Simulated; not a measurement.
Relaxation of Al₁₄BN₁₆

The calculation used an electronic-structure code, DFT PBE, scalar-relativistic, plane waves, PAW. Settings: 420 eV cutoff, 2×2×2 k-mesh, shifted by half a step, Gaussian smearing of 0.02 eV, collinear spin.

What was changed: B on a Al site beside a Al vacancy, charge +0, atoms relaxed.

In a supercell of 31 atoms the defect feels its periodic images.

Command:

```bash
dft run input.yaml --threads 4 --pin off --max-ram 8192MiB --backend cpu --events-out ev --progress --plain --runs-dir out
```

Input:

```yaml
crystal:
  lattice:
    - [-4.4031742015, -4.4031742015, 4.4031742015]
    - [4.4031742015, -4.4031742015, -4.4031742015]
    - [4.4031742015, 4.4031742015, 4.4031742015]
  atoms:
    - { symbol: B, position: [0.25, 0.0, 0.75], spin: 1.0 }
    - { symbol: Al, position: [0.5, 0.75, 0.75] }
    - { symbol: Al, position: [0.25, 0.75, 0.0] }
    - { symbol: Al, position: [0.0, 0.75, 0.25] }
    - { symbol: Al, position: [0.75, 0.0, 0.25] }
    - { symbol: Al, position: [0.5, 0.0, 0.5] }
    - { symbol: Al, position: [0.0, 0.25, 0.75] }
    - { symbol: Al, position: [0.75, 0.5, 0.75] }
    - { symbol: Al, position: [0.5, 0.5, 0.0] }
    - { symbol: Al, position: [0.25, 0.5, 0.25] }
    - { symbol: Al, position: [0.0, 0.5, 0.5] }
    - { symbol: Al, position: [0.75, 0.75, 0.5] }
    - { symbol: Al, position: [0.75, 0.25, 0.0] }
    - { symbol: Al, position: [0.5, 0.25, 0.25] }
    - { symbol: Al, position: [0.25, 0.25, 0.5] }
    - { symbol: "N", position: [0.25, 0.75, 0.75] }
    - { symbol: "N", position: [0.0, 0.75, 0.0] }
    - { symbol: "N", position: [0.5, 0.5, 0.75] }
    - { symbol: "N", position: [0.25, 0.5, 0.0] }
    - { symbol: "N", position: [0.0, 0.5, 0.25] }
    - { symbol: "N", position: [0.75, 0.75, 0.25] }
    - { symbol: "N", position: [0.5, 0.75, 0.5] }
    - { symbol: "N", position: [0.0, 0.0, 0.75] }
    - { symbol: "N", position: [0.75, 0.25, 0.75] }
    - { symbol: "N", position: [0.5, 0.25, 0.0] }
    - { symbol: "N", position: [0.25, 0.25, 0.25] }
    - { symbol: "N", position: [0.0, 0.25, 0.5] }
    - { symbol: "N", position: [0.75, 0.5, 0.5] }
    - { symbol: "N", position: [0.75, 0.0, 0.0] }
    - { symbol: "N", position: [0.5, 0.0, 0.25] }
    - { symbol: "N", position: [0.25, 0.0, 0.5] }
basis:
  ecutwfc: 420
  xc_grid: 2
kpoints:
  mp_grid: { grid: [2, 2, 2], shift: [0.5, 0.5, 0.5] }
hamiltonian:
  xc: pbe
scf:
  occupations: { method: gaussian, width: 0.02 }
output:
  forces: true
  stress: false
  eigenvalues: true
  populations: true
magnetization:
  spin_polarized: true
relax:
  adjacent_minimum: "off"
  f_tol: 0.02
  max_steps: 60
```

F is the free energy.

Steps:

| step | F − F(1) (eV) | largest force component (eV/Å) |
| --- | --- | --- |
| 1 | 0.0000 | 2.461 |
| 2 | -1.6091 | 1.676 |
| 3 | -2.4057 | 0.393 |
| 4 | -2.4747 | 0.112 |
| 5 | -2.4787 | 0.031 |
| 6 | -2.4789 | 0.005 |

Relaxed structure:

```xyz
31
Lattice="-4.4032 -4.4032 4.4032 4.4032 -4.4032 -4.4032 4.4032 4.4032 4.4032" Properties=species:S:1:pos:R:3 pbc="T T T"
B     2.1651    2.1651    4.4074
Al    4.4148   -2.2047    2.1713
Al    2.2279   -4.4639   -2.2511
Al    4.4542   -2.1818   -2.1695
Al   -2.1748   -2.1748    4.4279
Al    0.0250    0.0250    4.4285
Al    4.3950    2.1722    2.2455
Al    2.1924   -2.1907    4.3835
Al   -0.0276   -4.3737   -0.0130
Al    2.2125   -2.2108   -0.0197
Al    4.4327   -0.0276   -0.0130
Al    2.1722   -4.4114    2.2455
Al   -2.2047   -4.3915    2.1713
Al   -0.0608   -2.1753    2.1521
Al    2.2214    0.0511    2.2336
N     5.6223   -1.2299    0.9651
N     3.2152   -3.1736   -3.1810
N     3.3204   -1.0989    3.2895
N     1.1152   -3.3326   -1.1156
N     3.3043   -1.0827   -1.1137
N     1.0882   -5.4748    1.0985
N     3.2989   -3.3336    1.1343
N     2.9852    2.9852    3.3226
N     1.0696   -1.1042    5.5375
N    -1.2299   -3.1840    0.9651
N     1.2295   -1.1880    1.2222
N     3.3315    1.0882    1.0985
N     1.0706   -3.2880    3.2876
N    -3.1608   -3.1608    3.1919
N    -1.0668   -1.0668    3.3094
N     1.1993    1.1993    3.4261
```

The run converged. It took 61 s on 4 threads of Arm Neoverse V1, on a shared host, peak memory 0.98 GiB.